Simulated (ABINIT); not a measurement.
Crystal: CuO.

```
Cu O
1.0
     1.99097   -2.15355    0.00000
     1.99097    2.15355    0.00000
     0.00000    0.00000    5.15593
Cu O
2 2
Direct
  0.50000 0.00000 0.00000
  0.00000 0.50000 0.50000
  0.50000 0.50000 0.25000
  0.50000 0.50000 0.75000
```

Measurements of this composition are mostly on another form, of space group No. 15.

Base run:

```yaml
Program: ABINIT 10.8.3 (patched build)
Functional: PBEsol
Potentials_or_basis: PseudoDojo NC SR PBEsol v0.4.1 standard
Cutoff: 1143 eV
k_mesh: 7 × 7 × 4
Occupations: fermi-dirac, width 0.05 eV
Spin: no spin polarisation
```

Its results: band gap on the k mesh none (metal or under the smearing width); pressure -7.4 GPa.

Task: The run is repeated on the same cell with these changes: functional from PBEsol to LDA; potentials or basis from PseudoDojo NC SR PBEsol v0.4.1 standard to PseudoDojo NC SR LDA v0.4.1 standard; cutoff from 1143 eV to 1252 eV. What comes out?

Result: Band gap on the k mesh none (metal or under the smearing width); pressure -12.4 GPa.

Caveats: the run has no spin polarisation; semilocal functionals often make such compounds metallic where correlation or magnetic order opens a gap, which also shifts bond lengths.

Not every run made on this cell is shown here.

Wall-clock times with 4 atoms in the input: PBEsol single point, 66 s on 4 MPI ranks of Arm Neoverse V1; LDA single point, 4.8 min on one thread of AMD EPYC 7R43 (Zen 3). Launch command of the longer: `abinit run.abi > log 2>&1`. Each time covers all that its run computed. The hosts were shared with other jobs, which can slow a run.
